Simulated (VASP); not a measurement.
Here is a VASP 6.6.1 calculation.

Contents of INCAR:

```
SYSTEM = RbH
PREC = Accurate
ENCUT = 600
EDIFF = 1E-7
ISMEAR = 0
SIGMA = 0.02
LREAL = .FALSE.
LASPH = .TRUE.
NELM = 60
ALGO = Normal
ISIF = 3
LWAVE = .FALSE.
LCHARG = .FALSE.
GGA = PS
IBRION = 2
NSW = 70
EDIFFG = -0.005
```

The input KPOINTS:

```
regular mesh
0
G
  8 8 8
  0 0 0
```

POSCAR

```
RbH
1.0
    0.0000000000      3.0221879147      3.0221879147
    3.0221879147      0.0000000000      3.0221879147
    3.0221879147      3.0221879147      0.0000000000
Rb H
1 1
Direct
    0.0000000000      0.0000000000      0.0000000000
    0.5000000000      0.5000000000      0.5000000000
```

Potentials or basis: VASP PAW PBE potentials, release 64 (Rb_sv, H).

The run is started by

```bash
$ cat potpaw_PBE.64/Rb_sv/POTCAR potpaw_PBE.64/H/POTCAR > POTCAR
$ mpirun -np 1 vasp_std > vasp.out
```

Task: What does it give for the space group after relaxing (to 0.05 Å)?

Result: Fm-3m (No. 225).

Task: Estimate the relaxed cell.

Result: a = 4.193 Å, b = 4.193 Å, c = 4.193 Å, α = 60.00°, β = 60.00°, γ = 60.00°.

Task: Predict the band gap on the k mesh.

Result: 2.69 eV, direct.

Final structure:
```
CELL_PARAMETERS angstrom
0.00000 2.96513 2.96513
2.96513 0.00000 2.96513
2.96513 2.96513 0.00000
ATOMIC_POSITIONS crystal
Rb 0.00000 0.00000 0.00000
H 0.50000 0.50000 0.50000
```

 A k mesh can miss the band edges.

The PBEsol cell relaxation behind this (2 atoms in its input) took 52 s on one MPI rank of Intel Xeon Platinum 8488C (Sapphire Rapids). The host was shared with other jobs.
